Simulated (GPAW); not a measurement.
EuMg2Sb2:

```
Eu Sb Mg
1.0
     4.69500    0.00000    0.00000
    -2.34750    4.06599    0.00000
     0.00000    0.00000    7.72400
Eu Sb Mg
1 2 2
Direct
  0.00000 0.00000 0.00000
  0.33333 0.66667 0.25290
  0.66667 0.33333 0.74710
  0.66667 0.33333 0.36920
  0.33333 0.66667 0.63080
```

Base run:

- Program: GPAW 26.7.0
- Functional: LDA
- Potentials or basis: the program's PAW data sets (release 1.2.1) made for this functional
- Cutoff: 800 eV
- Basis: pw
- k mesh: 5 × 5 × 3
- Occupations: fermi-dirac, width 0.05 eV
- Spin: collinear spin, ferromagnetic start
- Starting moments: [7.0, 0.0, 0.0, 0.0, 0.0] μB

Its results: pressure -2.9 GPa; net moment 7.00 μB per cell; site moments Eu +6.66; Sb -0.02; Mg -0.00 μB; largest force 0.130 eV/Å.

Q: The run is repeated on the same cell with these changes: functional from LDA to r2SCAN; potentials or basis from the program's PAW data sets (release 1.2.1) made for this functional to GPAW PAW data sets (gpaw-data 1.2.1). What comes out?

A: Pressure 0.1 GPa; net moment 7.00 μB per cell; site moments Eu +6.72; Sb -0.02; Mg -0.00 μB; largest force 0.031 eV/Å.

Caveats: one-centre terms of the f shell are cut off; a cell with one magnetic atom can't hold antiferromagnetic order, which such compounds often take; the PAW data sets were made with another functional, which shifts forces and pressure a little (some runs).

Not every run made on this cell is shown here.

Wall time of the runs with 5 atoms in the input: LDA band structure, 6.1 min on 4 MPI ranks of Arm Neoverse V2; r2SCAN band structure, 13 min on 4 MPI ranks of Intel Xeon 6975P-C (Granite Rapids). Each time covers all that its run computed. The hosts were shared, so the times are rough.
